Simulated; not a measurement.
# RbCl as a strained film

The calculation used DFT PBE, scalar-relativistic, plane waves, PAW. Run with 420 eV cutoff, 6×6×6 k-mesh, Gaussian smearing of 0.02 eV, no spin polarisation.

Reference structure (relaxed):

```
Rb Cl
1.0
     3.99848    0.00000    0.00000
     0.00000    3.99848    0.00000
     0.00000    0.00000    3.99848
Rb Cl
1 1
Direct
  0.00000 0.00000 0.00000
  0.50000 0.50000 0.50000
```

The a-b plane is strained alike in both directions, as on a substrate, while c and the atoms relax within the symmetry that the strain leaves. Stress is positive in compression; energies are free energies at the smearing used, per atom.

| strain (%) | c (Å) | σ in plane (GPa) | ΔE (meV/atom) |
| --- | --- | --- | --- |
| -4.5 | 4.0666 | 2.32 | 19.71 |
| -3.0 | 4.0417 | 1.48 | 8.67 |
| -1.5 | 4.0204 | 0.72 | 2.21 |
| +0.0 | 3.9985 | 0.04 | 0.00 |
| +1.5 | 3.9885 | -0.58 | 1.67 |
| +3.0 | 3.9775 | -1.13 | 6.90 |
| +4.5 | 3.9694 | -1.61 | 15.38 |

Q: Get the biaxial modulus twice, from the stresses and from the energies of the innermost pair.

A: From stress: M = −Δσ/Δε = (0.72 − (-0.58)) / 0.030 = 43 GPa. Two in-plane directions each store σε/2, so the energy density is Mε²: M = (mean ΔE)/(V ε²) = 1.94 meV / (31.964 Å³ × 0.015²) × 0.16022 GPa Å³/meV = 43 GPa. The two agree.

Q: How well does Mε², with M from the stresses, predict the outermost points?

A: 17.5 meV predicted against 19.7 computed at -4.5 %; 17.5 meV predicted against 15.4 computed at +4.5 %. Compression costs more than stretching, the usual sign of bonds that stiffen as they shorten.

Q: How does c respond, and up to what thickness can a film with 1 % or 2 % misfit stay coherent on a thick substrate?

A: c answers with ε_c = −0.27 ε. In an isotropic solid that ratio is 2ν/(1 − ν), so ν = r/(2 + r) = 0.12. A film of thickness h stores Mε²h per area, 4.3 mJ/m² per nm at 1 %. The Matthews–Blakeslee balance for pure edge misfit dislocations, h = b/(8πf(1 + ν)) × (ln(h/b) + 1), with b taken as the in-plane vector a = 4.00 Å, solved by iteration, gives 5.0 nm at f = 1 % and 1.8 nm at 2 %. This is an isotropic estimate in which the moduli cancel; the real Burgers vector, glide system, anisotropy and slow kinetics can shift it by a factor of a few, mostly upward.

This CsCl-type form isn't the usual stable structure of the compound.

Time and hardware: 14 of the runs behind this (inputs of 2 atoms) took 1 to 8.6 s of wall time each (median 5.5 s), on one thread (processor not recorded). For example: PBE single point, 1 s; PBE cell relaxation (6 runs), 6.7 to 8.6 s each. The times give a sense of scale, and aren't a controlled comparison. The program was a development build.
